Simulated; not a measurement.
# Point defect: Tl on a B site in BP

The calculation used DFT PBE, scalar-relativistic, plane waves, PAW. Settings: 420 eV cutoff, 3×3×3 k-mesh, Gaussian smearing of 0.01 eV, collinear spin in charge +1, -1 alone.

Host crystal, relaxed:

```cif
data_structure
_symmetry_space_group_name_H-M 'P 1'
_symmetry_Int_Tables_number 1
_cell_length_a 3.2161
_cell_length_b 3.2161
_cell_length_c 3.2161
_cell_angle_alpha 60.000
_cell_angle_beta 60.000
_cell_angle_gamma 60.000
_cell_volume 23.52
loop_
_atom_site_label
_atom_site_type_symbol
_atom_site_fract_x
_atom_site_fract_y
_atom_site_fract_z
_atom_site_occupancy
B1 B 0.00000 0.00000 0.00000 1
P1 P 0.25000 0.25000 0.25000 1
```

Supercell of 32 atoms, rows in host cell vectors: 1 1 -3; -3 1 1; 1 1 1. Atoms relax at the host's cell, keeping the symmetry that the supercell leaves at the site. The cell is small, so energies carry finite-size errors of tenths of an eV. The host's Kohn–Sham gap is 1.25 eV.

Spin-orbit coupling is left out, which matters for the bands and energies of heavy elements. Starting moments were lost in some runs.

Defect: Tl on a B site, charge 0.

Command:

```bash
dft run input.yaml --threads 4 --pin off --max-ram 8192MiB --backend cpu --events-out ev --progress --plain --runs-dir out
```

The input:

```yaml
crystal:
  lattice:
    - [-4.5481928018, -4.5481928018, 4.5481928018]
    - [4.5481928018, -4.5481928018, -4.5481928018]
    - [4.5481928018, 4.5481928018, 4.5481928018]
  atoms:
    - { symbol: Tl, position: [0.25, 0.5, 0.25] }
    - { symbol: B, position: [0.0, 0.5, 0.5] }
    - { symbol: B, position: [0.5, 0.25, 0.25] }
    - { symbol: B, position: [0.25, 0.25, 0.5] }
    - { symbol: B, position: [0.0, 0.25, 0.75] }
    - { symbol: B, position: [0.75, 0.5, 0.75] }
    - { symbol: B, position: [0.5, 0.5, 0.0] }
    - { symbol: B, position: [0.0, 0.75, 0.25] }
    - { symbol: B, position: [0.75, 0.0, 0.25] }
    - { symbol: B, position: [0.5, 0.0, 0.5] }
    - { symbol: B, position: [0.25, 0.0, 0.75] }
    - { symbol: B, position: [0.0, 0.0, 0.0] }
    - { symbol: B, position: [0.75, 0.25, 0.0] }
    - { symbol: B, position: [0.75, 0.75, 0.5] }
    - { symbol: B, position: [0.5, 0.75, 0.75] }
    - { symbol: B, position: [0.25, 0.75, 0.0] }
    - { symbol: P, position: [0.25, 0.75, 0.25] }
    - { symbol: P, position: [0.0, 0.75, 0.5] }
    - { symbol: P, position: [0.5, 0.5, 0.25] }
    - { symbol: P, position: [0.25, 0.5, 0.5] }
    - { symbol: P, position: [0.0, 0.5, 0.75] }
    - { symbol: P, position: [0.75, 0.75, 0.75] }
    - { symbol: P, position: [0.5, 0.75, 0.0] }
    - { symbol: P, position: [0.0, 0.0, 0.25] }
    - { symbol: P, position: [0.75, 0.25, 0.25] }
    - { symbol: P, position: [0.5, 0.25, 0.5] }
    - { symbol: P, position: [0.25, 0.25, 0.75] }
    - { symbol: P, position: [0.0, 0.25, 0.0] }
    - { symbol: P, position: [0.75, 0.5, 0.0] }
    - { symbol: P, position: [0.75, 0.0, 0.5] }
    - { symbol: P, position: [0.5, 0.0, 0.75] }
    - { symbol: P, position: [0.25, 0.0, 0.0] }
  host:
    lattice:
      - [0.0, 2.2740964009, 2.2740964009]
      - [2.2740964009, 0.0, 2.2740964009]
      - [2.2740964009, 2.2740964009, 0.0]
    atoms:
      - { symbol: B, position: [0.0, 0.0, 0.0] }
      - { symbol: P, position: [0.25, 0.25, 0.25] }
basis:
  ecutwfc: 420
  xc_grid: 2
kpoints:
  mp_grid: { grid: [3, 3, 3], shift: [0.0, 0.0, 0.0] }
hamiltonian:
  xc: pbe
scf:
  occupations: { method: gaussian, width: 0.01 }
output:
  forces: true
  stress: false
  eigenvalues: true
  charged_corrections:
    defect_position: [0.25, 0.5, 0.25]
    epsilon: [[9.2563, 0.0, 0.0], [0.0, 9.2563, 0.0], [0.0, 0.0, 9.2563]]
  write_density: true
  write_potential: true
  elf: true
  volumetric_format: npy
relax:
  adjacent_minimum: "off"
  f_tol: 0.025
  max_steps: 45
```

From the output:

```
Warning: RAYON_NUM_THREADS=4 ignored (pool sized by the plan → 4); use --threads N
Crystal: 32 atoms, lattice volume = 376.337 Å³
Basis set: ecut = 420 eV, 7395 PW (Γ), exchange–correlation on 108×108×108 points (8 copies of the dense FFT grid, shifted against one another)
Bands: 101, of which v1, the nominal top of the filled ones, is band 69 counted from 1 (68 counted from 0)
Symmetry: 24 space group operations
Space group: I-43m (ITA 217), of the structure as read, at distance tolerance 7.2e-5 Å
k-points: 4 of 27 (time reversal used)
relax step   1: F+E_penalty+E_count = -25871.75880907 eV  Δ(F+E_penalty+E_count) = +0.000e0 eV  max|allowed force component| = 9.095e0 eV/Å  Δτ_max = 0.0000 Å
relax step   2: F+E_penalty+E_count = -25879.42941354 eV  Δ(F+E_penalty+E_count) = -7.671e0 eV  max|allowed force component| = 2.984e0 eV/Å  Δτ_max = 0.1907 Å
relax step   3: F+E_penalty+E_count = -25881.21327376 eV  Δ(F+E_penalty+E_count) = -1.784e0 eV  max|allowed force component| = 1.025e0 eV/Å  Δτ_max = 0.1137 Å
relax step   4: F+E_penalty+E_count = -25881.49403588 eV  Δ(F+E_penalty+E_count) = -2.808e-1 eV  max|allowed force component| = 1.370e-1 eV/Å  Δτ_max = 0.0652 Å
relax step   5: F+E_penalty+E_count = -25881.49985933 eV  Δ(F+E_penalty+E_count) = -5.823e-3 eV  max|allowed force component| = 3.990e-2 eV/Å  Δτ_max = 0.0120 Å
relax step   6: F+E_penalty+E_count = -25881.50024931 eV  Δ(F+E_penalty+E_count) = -3.900e-4 eV  max|allowed force component| = 5.264e-4 eV/Å  Δτ_max = 0.0015 Å
SCF converged after 4 iterations
Free energy (F): -25881.500249 eV
E sigma→0 (E₀):  -25881.500249 eV
Fermi energy:    10.538035 eV
```

The relaxation gained 9.74 eV in 6 steps. It took 22 s on 4 threads of INTEL(R) XEON(R) PLATINUM 8581C CPU @ 2.10GHz (Emerald Rapids), on a shared host, peak memory 1.1 GiB.